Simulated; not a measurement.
A crystal relaxed with r2SCAN in a plane-wave code has space group P-4m2 (No. 115) and a = 3.868 Å, c = 5.459 Å.

```tsv
atom	site	x	y	z
Al	1c	0.5000	0.5000	0.5000
Ga	1a	0.0000	0.0000	0.0000
Xx	2g	0.0000	0.5000	0.2502
```

With r2SCAN the valence top lies at Γ and the conduction bottom at M–Γ (0.07 of the way from M), 1.89 eV higher; the smallest vertical gap, at Γ, is 1.98 eV. HSE06 gives an indirect gap of 2.29 eV, from Γ to M–Γ (0.07 of the way from M); the least direct gap is 2.35 eV at Γ. With PBE the valence top lies at Γ and the conduction bottom at M–Γ (0.10 of the way from M), 1.61 eV higher; the smallest vertical gap, at Γ–Z (0.10 of the way from Γ), is 1.68 eV. Meshes: r2SCAN 6×6×6, HSE06 4×4×4, PBE 6×6×6. r2SCAN's ε∞ is 8.3 along all three axes, to this precision.

**Question.** Which element is Xx?
A. Bi
B. N
C. Sb
D. P

**Answer.** D. Xx is P: a 4-atom cell of AlGaP2 (P-4m2) from a materials database. Al has 4 P at 2.37 Å; Ga has 4 P at 2.37 Å; P has 2 Al at 2.37 Å and 2 Ga at 2.37 Å.

(Simulation; spin polarisation is off.)

Where an edge lies off the special points, it is a point of the mesh or the k point where a search put PBE's edge or least direct gap, reused for the other functionals, whose own edges may lie a little apart; PBE's own value is read along its path and can be a few hundredths of an eV high.

The meshes of the hybrids are coarse, so their gaps aren't converged to the digits shown.

Cost: 8 timed runs behind this (inputs of 4 atoms) took 7.4 s to 3.2 min of wall time each (median 31 s), on 2 threads of Arm Neoverse N1 or Intel Xeon Platinum 8488C (Sapphire Rapids). Among them: PBE band structure, 12 s; r2SCAN single point, 16 s; PBE relaxation, 27 s; r2SCAN relaxation, 36 s; HSE06 single point, 1.9 min. This isn't a like-for-like benchmark. The hosts were shared, so the times are rough. The program was a development build.
